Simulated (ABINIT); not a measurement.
# TiPd (P4/mmm) in ABINIT: reference runs

Reference runs on TiPd: the cell as given and a disturbed copy.

Program: ABINIT 10.8.3 (patched build). These are calculated values, not measurements. Logs are shortened: lines on timing, memory, paths and dates and some standing lists are left out, and cuts for length are marked. The log counts tension as positive stress, the text compression.

**1. The crystal as given**

It takes space group P4/mmm (No. 123, tetragonal). The conventional cell has a = 2.815 Å, b = 2.815 Å, c = 3.866 Å, α = 90.00°, β = 90.00°, γ = 90.00°. Pd (site symmetry 4/mmm) is surrounded by 8 Ti at 2.77 Å and 4 Pd at 2.81 Å. Ti (site symmetry 4/mmm) has 8 Pd at 2.77 Å and 4 Ti at 2.81 Å as nearest neighbours.

The cell comes from a database or a generator and needn't be the stable form of this composition.

**2. Single point, PBEsol**

run.abi reads:

```
# Pseudopotentials
pp_dirpath "./"
pseudos "Pd.upf, Ti.upf"

# Structure
acell 3*1.0 Angstrom
rprim
     2.8147090400     0.0000000000     0.0000000000
     0.0000000000     2.8147090400     0.0000000000
     0.0000000000     0.0000000000     3.8657642400
ntypat 2
znucl 46 22
natom 2
typat 1 2
xred
     0.5000000000     0.5000000000     0.5000000000
     0.0000000000     0.0000000000     0.0000000000

# Plane-wave basis
ecut 42.0

# k points
kptopt 1
ngkpt 9 9 7
nshiftk 1
shiftk 0.0 0.0 0.0

# Exchange and correlation
ixc -116133

# Bands and occupations
nband 19
occopt 3
tsmear 0.00183747

# SCF cycle
nstep 100
tolvrs 1.0e-10

# Output
iomode 3
prtwf 0
prteig 0
prtebands 0
enunit 2
prtden 1
prtvha 1
prtvclmb 1
prtpot 1
prtelf 1
```

Potentials or basis: PseudoDojo NC SR PBEsol v0.4.1 standard.

On the command line:

```console
$ abinit run.abi > log 2>&1
```

run.abo:

```text
.Version 10.8.3 of ABINIT
 Symmetries : space group P4/m m m (#123); Bravais tP (primitive tetrag.)
================================================================================
 Values of the parameters that define the memory need of the present run
     intxc =       0    ionmov =       0      iscf =       7    lmnmax =       6
     lnmax =       6     mgfft =      45  mpssoang =       3    mqgrid =    3001
     natom =       2  nloc_mem =       1    nspden =       1   nspinor =       1
    nsppol =       1      nsym =      16    n1xccc =    2501    ntypat =       2
    occopt =       3   xclevel =       2
       mpw =        2701          nfft =       46080          nkpt =          60
================================================================================
================================================================================

--------------------------------------------------------------------------------
------------- Echo of variables that govern the present computation ------------
--------------------------------------------------------------------------------
 -outvars: echo values of preprocessed input variables --------
            acell      1.8897261259E+00  1.8897261259E+00  1.8897261259E+00 Bohr
              amu      1.06420000E+02  4.78800000E+01
             ecut      4.20000000E+01 Hartree
           enunit           2
                       outvar_i_n : Printing only first  50 k-points.
              ixc     -116133
                       outvar_i_n : Printing only first  50 k-points.
         kptrlatt        9    0    0      0    9    0      0    0    7
          kptrlen      4.78712629E+01
            natom           2
            nband          19
            ngfft          32      32      45
             nkpt          60
            nstep         100
             nsym          16
           ntypat           2
                       prtocc : prtvol=0, do not print more k-points.
           occopt           3
        prtebands           0
           prteig           0
           prtelf           1
           prtpot           1
         prtvclmb           1
           prtvha           1
            prtwf           0
            rprim      2.8147090400E+00  0.0000000000E+00  0.0000000000E+00
                       0.0000000000E+00  2.8147090400E+00  0.0000000000E+00
                       0.0000000000E+00  0.0000000000E+00  3.8657642400E+00
          spgroup         123
           tolvrs      1.00000000E-10
           tsmear      1.83747000E-03 Hartree
            typat      1  2
                       outvars : Printing only first  50 k-points.
           xangst      1.4073545200E+00  1.4073545200E+00  1.9328821200E+00
                       0.0000000000E+00  0.0000000000E+00  0.0000000000E+00
            xcart      2.6595146049E+00  2.6595146049E+00  3.6526178405E+00
                       0.0000000000E+00  0.0000000000E+00  0.0000000000E+00
             xred      5.0000000000E-01  5.0000000000E-01  5.0000000000E-01
                       0.0000000000E+00  0.0000000000E+00  0.0000000000E+00
            znucl       46.00000   22.00000

================================================================================

 chkinp: Checking input parameters for consistency.

================================================================================
== DATASET  1 ==================================================================

--- !DatasetInfo
iteration_state: {dtset: 1, }
dimensions: {natom: 2, nkpt: 60, mband: 19, nsppol: 1, nspinor: 1, nspden: 1, mpw: 2701, }
cutoff_energies: {ecut:  42.0, pawecutdg:  -1.0, }
electrons: {nelect:   3.00000000E+01, charge:   0.00000000E+00, occopt:   3.00000000E+00, tsmear:   1.83747000E-03, }
meta: {optdriver: 0, ionmov: 0, optcell: 0, iscf: 7, paral_kgb: 0, }
...

 Real(R)+Recip(G) space primitive vectors, cartesian coordinates (Bohr,Bohr^-1):
 R(1)=  5.3190292  0.0000000  0.0000000  G(1)=  0.1880042  0.0000000  0.0000000
 R(2)=  0.0000000  5.3190292  0.0000000  G(2)=  0.0000000  0.1880042  0.0000000
 R(3)=  0.0000000  0.0000000  7.3052357  G(3)=  0.0000000  0.0000000  0.1368881
 Unit cell volume ucvol=  2.0668025E+02 bohr^3
 Angles (23,13,12)=  9.00000000E+01  9.00000000E+01  9.00000000E+01 degrees

 getcut: wavevector=  0.0000  0.0000  0.0000  ngfft=  32  32  45
         ecut(hartree)=     42.000   => boxcut(ratio)=   2.06219

--- Pseudopotential description ------------------------------------------------
- pspini: atom type   1  psp file is ./Pd.upf
12 -116133 2 -1 1238                          pspcod,pspxc,lmax,lloc,mmax
     nproj     2     2     2

- pspini: atom type   2  psp file is ./Ti.upf
12 -116133 2 -1 1586                          pspcod,pspxc,lmax,lloc,mmax
     nproj     2     2     2

   1.22825428E+03                                ecore*ucvol(ha*bohr**3)
--------------------------------------------------------------------------------

================================================================================

--- !BeginCycle
iteration_state: {dtset: 1, }
solver: {iscf: 7, nstep: 100, nline: 4, wfoptalg: 0, }
tolerances: {tolvrs: 1.00E-10, }
...

     iter   Etot(hartree)      deltaE(h)  residm     vres2
 ETOT  1  -191.71990375441    -1.917E+02 2.776E-01 1.339E+04
 ETOT  2  -190.08822845440     1.632E+00 1.889E-01 2.956E+04
 ETOT  3  -193.35254245703    -3.264E+00 1.195E-01 5.525E+03
 ETOT  4  -193.99045935929    -6.379E-01 5.527E-02 1.348E+03
 ETOT  5  -194.19429256339    -2.038E-01 6.236E-02 6.219E+01
 ETOT  6  -194.20449082724    -1.020E-02 2.209E-02 7.297E-02
 ETOT  7  -194.20346211680     1.029E-03 6.378E-03 6.782E+00
 ETOT  8  -194.20454712657    -1.085E-03 5.242E-03 5.162E-03
 ETOT  9  -194.20454923685    -2.110E-06 5.343E-03 2.037E-04
 ETOT 10  -194.20454914025     9.660E-08 5.302E-03 1.516E-03
 ETOT 11  -194.20454941277    -2.725E-07 2.175E-03 7.724E-07
 ETOT 12  -194.20454941605    -3.279E-09 2.769E-03 3.443E-06
 ETOT 13  -194.20454941749    -1.443E-09 6.682E-04 1.401E-07
 ETOT 14  -194.20454941773    -2.413E-10 9.106E-04 6.947E-10
 ETOT 15  -194.20454941779    -5.375E-11 3.648E-04 5.763E-09
 ETOT 16  -194.20454941781    -2.157E-11 2.571E-04 3.407E-10
 ETOT 17  -194.20454941781    -5.684E-13 4.197E-04 2.403E-10
 ETOT 18  -194.20454941781    -1.023E-12 1.794E-04 4.045E-12

 At SCF step   18       vres2   =  4.04E-12 < tolvrs=  1.00E-10 =>converged.

 Compute ELF
--------------------------------------------------------------------------------

 Compute kinetic energy density

 Compute gradient of the electron density
 Electron Localization Function (ELF) [min:0;max:1]
)     Maximum=    8.5129E-01  at reduced coord.    0.0000    0.8438    0.9333
)     Minimum=    1.8409E-04  at reduced coord.    0.0000    0.0000    0.0000
   Integrated=    6.4910E+01

--------------------------------------------------------------------------------
 End of ELF section

 Cartesian components of stress tensor (hartree/bohr^3)
  sigma(1 1)=  1.25243737E-04  sigma(3 2)=  0.00000000E+00
  sigma(2 2)=  1.25243737E-04  sigma(3 1)=  0.00000000E+00
  sigma(3 3)=  1.58267376E-04  sigma(2 1)=  0.00000000E+00

--- !ResultsGS
iteration_state: {dtset: 1, }
comment   : Summary of ground state results
lattice_vectors:
- [  5.3190292,   0.0000000,   0.0000000, ]
- [  0.0000000,   5.3190292,   0.0000000, ]
- [  0.0000000,   0.0000000,   7.3052357, ]
lattice_lengths: [   5.31903,    5.31903,    7.30524, ]
lattice_angles: [ 90.000,  90.000,  90.000, ] # degrees, (23, 13, 12)
lattice_volume:   2.0668025E+02
convergence: {deltae: -1.023E-12, res2:  4.045E-12, residm:  1.794E-04, diffor: null, }
etotal    :  -1.94204549E+02
entropy   :   0.00000000E+00
fermie    :   4.48120184E-01
cartesian_stress_tensor: # hartree/bohr^3
- [  1.25243737E-04,   0.00000000E+00,   0.00000000E+00, ]
- [  0.00000000E+00,   1.25243737E-04,   0.00000000E+00, ]
- [  0.00000000E+00,   0.00000000E+00,   1.58267376E-04, ]
pressure_GPa:  -4.0087E+00
xred      :
- [  5.0000E-01,   5.0000E-01,   5.0000E-01, Pd]
- [  0.0000E+00,   0.0000E+00,   0.0000E+00, Ti]
cartesian_forces: # hartree/bohr
- [ -0.00000000E+00,  -0.00000000E+00,  -0.00000000E+00, ]
- [ -0.00000000E+00,  -0.00000000E+00,  -0.00000000E+00, ]
force_length_stats: {min:   0.00000000E+00, max:   0.00000000E+00, mean:   0.00000000E+00, }
...

 Integrated electronic density in atomic spheres:
 ------------------------------------------------
 Atom  Sphere_radius  Integrated_density
    1        2.00000         15.23114223
    2        2.00000          9.47791237
================================================================================

 ----iterations are completed or convergence reached----

 Mean square residual over all n,k,spin=   59.984E-08; max=  17.937E-05
 reduced coordinates (array xred) for    2 atoms
       0.500000000000      0.500000000000      0.500000000000
       0.000000000000      0.000000000000      0.000000000000
 rms dE/dt=  0.0000E+00; max dE/dt=  0.0000E+00; dE/dt below (all hartree)
    1       0.000000000000      0.000000000000      0.000000000000
    2       0.000000000000      0.000000000000      0.000000000000

 cartesian coordinates (angstrom) at end:
    1      1.40735452000000     1.40735452000000     1.93288212000000
    2      0.00000000000000     0.00000000000000     0.00000000000000

 cartesian forces (hartree/bohr) at end:
    1     -0.00000000000000    -0.00000000000000    -0.00000000000000
    2     -0.00000000000000    -0.00000000000000    -0.00000000000000
 frms,max,avg= 0.0000000E+00 0.0000000E+00   0.000E+00  0.000E+00  0.000E+00 h/b

 cartesian forces (eV/Angstrom) at end:
    1     -0.00000000000000    -0.00000000000000    -0.00000000000000
    2     -0.00000000000000    -0.00000000000000    -0.00000000000000
 frms,max,avg= 0.0000000E+00 0.0000000E+00   0.000E+00  0.000E+00  0.000E+00 e/A
 length scales=  1.889726125908  1.889726125908  1.889726125908 bohr
              =  1.000000000000  1.000000000000  1.000000000000 angstroms
 Fermi (or HOMO) energy (hartree) =   0.44812   Average Vxc (hartree)=  -0.47961
 Eigenvalues (hartree) for nkpt=  60  k points:
 kpt#   1, nband= 19, wtk=  0.00176, kpt=  0.0000  0.0000  0.0000 (reduced coord)
  -2.67687   -1.63971   -1.41998   -1.41377   -1.41377   -0.77300   -0.76027   -0.76027
   0.17855    0.25147    0.25789    0.34145    0.34145    0.38080    0.43077    0.47148
   0.54870    0.54951    0.56149
      occupation numbers for kpt#   1
   2.00000    2.00000    2.00000    2.00000    2.00000    2.00000    2.00000    2.00000
   2.00000    2.00000    2.00000    2.00000    2.00000    2.00000    1.99984    0.00001
   0.00000    0.00000    0.00000
 prteigrs : prtvol=0 or 1, do not print more k-points.

 Fermi (or HOMO) energy (eV) =  12.19397   Average Vxc (eV)= -13.05093
 Eigenvalues (   eV  ) for nkpt=  60  k points:
 kpt#   1, nband= 19, wtk=  0.00176, kpt=  0.0000  0.0000  0.0000 (reduced coord)
 -72.84123  -44.61882  -38.63956  -38.47066  -38.47066  -21.03452  -20.68794  -20.68794
   4.85860    6.84296    7.01753    9.29125    9.29125   10.36199   11.72190   12.82969
  14.93089   14.95287   15.27879
 prteigrs : prtvol=0 or 1, do not print more k-points.

--- !EnergyTerms
iteration_state     : {dtset: 1, }
comment             : Components of total free energy in Hartree
kinetic             :  6.87356031542007E+01
hartree             :  3.97715969023882E+01
xc                  : -2.91288821399969E+01
Ewald energy        : -1.41269796572205E+02
psp_core            :  5.94277521423193E+00
local_psp           : -1.39897262427861E+02
non_local_psp       :  1.64209212766529E+00
internal            : -1.94203873741577E+02
'-kT*entropy'       : -6.75676235131549E-04
total_energy        : -1.94204549417812E+02
total_energy_eV     : -5.28457500493478E+03
band_energy         : -1.71281951363840E+01
...

 Cartesian components of stress tensor (hartree/bohr^3)
  sigma(1 1)=  1.25243737E-04  sigma(3 2)=  0.00000000E+00
  sigma(2 2)=  1.25243737E-04  sigma(3 1)=  0.00000000E+00
  sigma(3 3)=  1.58267376E-04  sigma(2 1)=  0.00000000E+00

-Cartesian components of stress tensor (GPa)         [Pressure= -4.0087E+00 GPa]
- sigma(1 1)=  3.68479796E+00  sigma(3 2)=  0.00000000E+00
- sigma(2 2)=  3.68479796E+00  sigma(3 1)=  0.00000000E+00
- sigma(3 3)=  4.65638695E+00  sigma(2 1)=  0.00000000E+00

== END DATASET(S) ==============================================================
================================================================================

 -outvars: echo values of variables after computation  --------
            acell      1.8897261259E+00  1.8897261259E+00  1.8897261259E+00 Bohr
           etotal     -1.9420454942E+02
            fcart     -0.0000000000E+00 -0.0000000000E+00 -0.0000000000E+00
                      -0.0000000000E+00 -0.0000000000E+00 -0.0000000000E+00
            rprim      2.8147090400E+00  0.0000000000E+00  0.0000000000E+00
                       0.0000000000E+00  2.8147090400E+00  0.0000000000E+00
                       0.0000000000E+00  0.0000000000E+00  3.8657642400E+00
           strten      1.2524373692E-04  1.2524373692E-04  1.5826737565E-04
                       0.0000000000E+00  0.0000000000E+00  0.0000000000E+00
           xangst      1.4073545200E+00  1.4073545200E+00  1.9328821200E+00
                       0.0000000000E+00  0.0000000000E+00  0.0000000000E+00
             xred      5.0000000000E-01  5.0000000000E-01  5.0000000000E-01
                       0.0000000000E+00  0.0000000000E+00  0.0000000000E+00
 Calculation completed.
```

It took 2.4 min on 1 thread of Arm Neoverse V1, shared host; peak memory 0.11 GiB.

Results:

* Free energy: -5284.5750 eV
* Pressure: -4.0 GPa
* Band gap on the k mesh: none (metal or under the smearing width)
* Valence electrons inside the program's atomic spheres: Pd 15.23; Ti 9.48

Levels at points of the mesh, in eV from the Fermi level:
| k point | band 11 | band 12 | band 13 | band 14 | band 15 | band 16 | band 17 | band 18 | band 19 |
| --- | --- | --- | --- | --- | --- | --- | --- | --- | --- |
| (0.00, 0.00, 0.00) | -5.18 | -2.90 | -2.90 | -1.83 | -0.47 | 0.64 | 2.74 | 2.76 | 3.08 |

**3. Single point, PBEsol (atoms moved at random, drawn with an rms of 0.05 Å)**

run.abi reads:

```
pp_dirpath "./"
pseudos "Pd.upf, Ti.upf"

acell 3*1.0 Angstrom
rprim
     2.8147090400     0.0000000000     0.0000000000
     0.0000000000     2.8147090400     0.0000000000
     0.0000000000     0.0000000000     3.8657642400
ntypat 2
znucl 46 22
natom 2
typat 1 2
xcart
     2.7197898420     2.6018882406     3.6532314778
    -0.0219090813    -0.0398395288     0.1443222360
chkprim 0
chksymtnons 0
tolsym 1.0e-6

ecut 42.0

kptopt 1
ngkpt 9 9 7
nshiftk 1
shiftk 0.0 0.0 0.0

ixc -116133

nband 19
occopt 3
tsmear 0.00183747

nstep 100
tolvrs 1.0e-10

iomode 3
prtwf 0
prtden 0
prteig 0
prtebands 0
```

Potentials or basis: PseudoDojo NC SR PBEsol v0.4.1 standard.

On the command line:

```console
$ abinit run.abi > log 2>&1
```

run.abo:

```text
.Version 10.8.3 of ABINIT
 Symmetries : space group P1 (#  1); Bravais aP (primitive triclinic)
================================================================================
 Values of the parameters that define the memory need of the present run
     intxc =       0    ionmov =       0      iscf =       7    lmnmax =       6
     lnmax =       6     mgfft =      45  mpssoang =       3    mqgrid =    3001
     natom =       2  nloc_mem =       1    nspden =       1   nspinor =       1
    nsppol =       1      nsym =       1    n1xccc =    2501    ntypat =       2
    occopt =       3   xclevel =       2
       mpw =        2701          nfft =       46080          nkpt =         284
================================================================================
================================================================================

--------------------------------------------------------------------------------
[... 209 lines left out ...]
- sigma(1 1)=  3.19416132E+00  sigma(3 2)= -5.65163145E-02
- sigma(2 2)=  3.13859779E+00  sigma(3 1)=  2.60710207E-01
- sigma(3 3)=  4.20831320E+00  sigma(2 1)=  6.20776736E-03

== END DATASET(S) ==============================================================
================================================================================

 -outvars: echo values of variables after computation  --------
            acell      1.8897261259E+00  1.8897261259E+00  1.8897261259E+00 Bohr
           etotal     -1.9420382077E+02
            fcart     -2.7004674845E-03  5.8710512645E-04  8.5775640599E-03
                       2.7004674845E-03 -5.8710512645E-04 -8.5775640599E-03
            rprim      2.8147090400E+00  0.0000000000E+00  0.0000000000E+00
                       0.0000000000E+00  2.8147090400E+00  0.0000000000E+00
                       0.0000000000E+00  0.0000000000E+00  3.8657642400E+00
           strten      1.0856733671E-04  1.0667877042E-04  1.4303765818E-04
                      -1.9209504857E-06  8.8613598319E-06  2.1099772387E-07
           xangst      1.4392508019E+00  1.3768599613E+00  1.9332068429E+00
                      -1.1593786528E-02 -2.1082170720E-02  7.6372038266E-02
             xred      5.1133199965E-01  4.8916599966E-01  5.0008399966E-01
                      -4.1189999972E-03 -7.4900000036E-03  1.9755999985E-02
 Calculation completed.
```

Wall time 11 min (1 thread of Arm Neoverse V1, shared host); peak memory 0.28 GiB.

Results:

- Free energy: -5284.5552 eV
- Pressure: -3.5 GPa
- Largest force: 0.463 eV/Å
- Band gap on the k mesh: none (metal or under the smearing width)
- Valence electrons inside the program's atomic spheres: Pd 15.24; Ti 9.50

Forces in eV/Å, atoms in the order of the input:
```
Pd  -0.139  0.030  0.441
Ti   0.139 -0.030 -0.441
```

Stress tensor (GPa, compression positive):
```
-3.19 -0.01 -0.26
-0.01 -3.14  0.06
-0.26  0.06 -4.21
```

Levels at points of the mesh, in eV from the Fermi level:
| k point | band 13 | band 14 | band 15 | band 16 | band 17 | band 18 |
| --- | --- | --- | --- | --- | --- | --- |
| (0.00, 0.00, 0.00) | -2.91 | -1.85 | -0.48 | 0.60 | 2.72 | 2.93 |
